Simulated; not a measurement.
**SnP: from pressures at one cell to lattice constants**

Space group I4mm (No. 107). a = 3.841 Å, b = 3.841 Å, c = 6.070 Å, α = 90.00°, β = 90.00°, γ = 90.00°
```tsv
atom	site	symmetry	x	y	z
Sn	2a	4mm	0.0000	0.0000	0.0006
P	2a	4mm	0.5000	0.5000	0.0714
```

The runs use the primitive cell with vectors (-1.920, 1.920, 3.035), (1.920, -1.920, 3.035), (1.920, 1.920, -3.035) Å, to which the k mesh refers.

The cell is the one relaxed in the Materials Project (mp-7526), not relaxed further here; entries there can be hypothetical.

No spin–orbit coupling, which matters for the heavy atoms here.

All-electron LAPW, scalar-relativistic.

Settings: a Γ-centred 12×12×12 k mesh, Fermi–Dirac smearing of 0.08 eV, basis error target 0.5 meV/atom, no spin polarisation.

With r²SCAN, a Birch–Murnaghan fit over five volumes gives V0 = 22.34 Å³/atom, B0 = 75.6 GPa and B0′ = 4.78. At the listed cell (22.38 Å³/atom) the functionals give these pressures:

| functional | P (GPa) |
| --- | --- |
| r²SCAN | -0.15 |
| LDA | -3.16 |
| PBEsol | -1.69 |
| PBE | 1.45 |

(1) Taking the stiffness at this cell, B = B0 + B0′P = 74.9 GPa, to hold for all functionals, estimate each one's zero-pressure volume for this shape.

Results:

(1) Murnaghan's form from the cell, V0 = V (1 − B0′P/B)^(−1/B0′), gives LDA 21.54, PBEsol 21.91, PBE 22.84 Å³/atom, against 22.34 for r²SCAN; in length, LDA -1.2 %, PBEsol -0.6 %, PBE +0.7 % from r²SCAN. Each functional's own stiffness differs, by 20 to 30 % at times, and the shifts of volume are uncertain by as much.

Run times: 8 timed runs behind this (inputs of 2 atoms) took 49 to 64 s of wall time each (median 54 s), on one thread (processor not recorded). The program was a development build.
